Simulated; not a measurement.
Computed with DFT PBE, scalar-relativistic, plane waves, PAW. Cutoff 420 eV, Γ-centred meshes of about 0.25 Å⁻¹ or finer for metals and 0.3 Å⁻¹ for insulators (2π included), Gaussian smearing. No spin polarisation. Cell and atoms relax within the symmetry of the start, first on a coarse mesh.

One candidate of a structure search for SnO2 was built on the sites of a database cell of FeI2 (P-3m1), with a guessed size:

```
Sn O
1.0
     3.09775    0.00000    0.00000
    -1.54888    2.68273    0.00000
     0.00000    0.00000    5.40178
Sn O
1 2
Direct
  0.00000 0.00000 0.00000
  0.33333 0.66667 0.22716
  0.66667 0.33333 0.77284
```

Question: What does it relax into?

Answer: It goes from P-3m1 at 15.0 Å³/atom to P-3m1 at 16.5 Å³/atom, and is of the cadmium iodide type. Conventional cell: a = 3.228 Å, c = 5.483 Å. Sn has 6 O at 2.12 Å; O is surrounded by 3 Sn at 2.12 Å.

```
CELL_PARAMETERS angstrom
3.22807 0.00000 0.00000
-1.61403 2.79559 0.00000
0.00000 0.00000 5.48304
ATOMIC_POSITIONS crystal
Sn 0.00000 0.00000 0.00000
O 0.33333 0.66667 0.18449
O 0.66667 0.33333 0.81551
```

Question: How far does this end lie above the lowest SnO2 cell of the search, and what is that cell?

Answer: It lies 153 meV/atom above the lowest cell, into which a measured cell (COD) also relaxes. That cell is of the rutile type. Space group P4_2/mnm (No. 136), tetragonal, a = 4.827 Å, c = 3.238 Å. Around Sn lie 6 O at 2.09 Å; O has 3 Sn at 2.09 Å. Counting O atoms around Sn (those within 1.25 times the shortest such distance or 1.15 times the sum of covalent radii), the guess's end and the lowest cell both have Sn 6. The lowest cell has 12.6 Å³/atom and a gap of 0.68 eV on its mesh, against a gap of 2.30 eV for the guess's end.

No dispersion correction is applied, so the spacing and binding between layers, chains or molecules are poorly described (P-3m1), and this can change margins and order among such cells. Kohn–Sham gaps at this level usually fall short of measured ones. The guess's end is held by its symmetry and can be a saddle point. Forms with larger cells weren't tried and may lie lower. Some structure types and database cells were kept out of the candidates from the start, so a known form may be missing.

Cost: 4 of the runs behind this (PBE cell relaxation; inputs of 3 to 6 atoms) needed 4.6 to 68 s of wall time each, on one thread of Arm Neoverse V1. Launch command: `dft run input.yaml --threads 1 --pin off --max-ram 2560MiB --backend cpu --events-out ev --progress --plain --runs-dir out`. The hosts were shared with other jobs. The program was a development build.
